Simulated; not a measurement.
The system is GdSi2Au2.

```
CELL_PARAMETERS angstrom
-2.12150 2.12150 5.08235
2.12150 -2.12150 5.08235
2.12150 2.12150 -5.08235
ATOMIC_POSITIONS crystal
Au 0.25000 0.75000 0.50000
Au 0.75000 0.25000 0.50000
Gd 0.00000 0.00000 0.00000
Si 0.61000 0.61000 0.00000
Si 0.39000 0.39000 0.00000
```

```yaml
Program: an electronic-structure code
Task: single point
Functional: PBE
Potentials_or_basis: built-in PAW
Cutoff: "420 eV (not typed: the program's choice for these potentials)"
k_mesh: 9 × 9 × 9
Occupations: fermi-dirac, width 0.05 eV
Spin: collinear spin, ferromagnetic start
Starting_moments: "[0.0, 0.0, 7.0, 0.0, 0.0] μB"
```

On this cell: pressure 3.9 GPa; largest force 0.616 eV/Å; net moment 6.91 μB per cell; site moments Au -0.01; Gd +6.92; Si -0.01 μB; band gap on the k mesh none (metal or under the smearing width).

The same run follows on a disturbed copy (atoms moved at random, drawn with an rms of 0.05 Å):

```
Au Gd Si
1.0
    -2.12150    2.12150    5.08235
     2.12150   -2.12150    5.08235
     2.12150    2.12150   -5.08235
Au Gd Si
2 1 2
Direct
  0.25269 0.75460 0.51419
  0.74601 0.24326 0.49315
  0.00196 0.99259 0.00366
  0.61322 0.63497 0.01262
  0.38211 0.38844 0.99879
```

**Question.** What changes?

**Answer.** The energy (extrapolated to zero smearing) moves by +15.8 meV/atom; pressure 4.8 GPa; largest force 1.386 eV/Å; net moment 6.93 μB per cell; site moments Au -0.01; Gd +6.92; Si -0.01, -0.02 μB; band gap on the k mesh none (metal or under the smearing width).

Forces on the atoms (eV/Å):
```
Au  -0.349 -0.351  0.182
Au   0.717  0.099  0.204
Gd   0.167 -0.150  0.161
Si  -0.700  0.345 -1.145
Si   0.165  0.057  0.598
```

Stress tensor (GPa, compression positive):
```
 5.73  0.05  1.19
 0.05  5.69 -0.52
 1.19 -0.52  3.11
```

Caveats: without U or exact exchange the f levels are misplaced, which can close gaps and shift moments and volumes.

Of two timed runs behind this (PBE single point; inputs of 5 atoms), the shorter took 27 s of wall time and the longer 4.2 min, on 2 threads of Arm Neoverse V2. Launch command: `dft run input.yaml --threads 2 --pin off --max-ram 5120MiB --backend cpu --events-out ev --progress --plain --runs-dir out`. The hosts were shared with other jobs. The program was a development build.
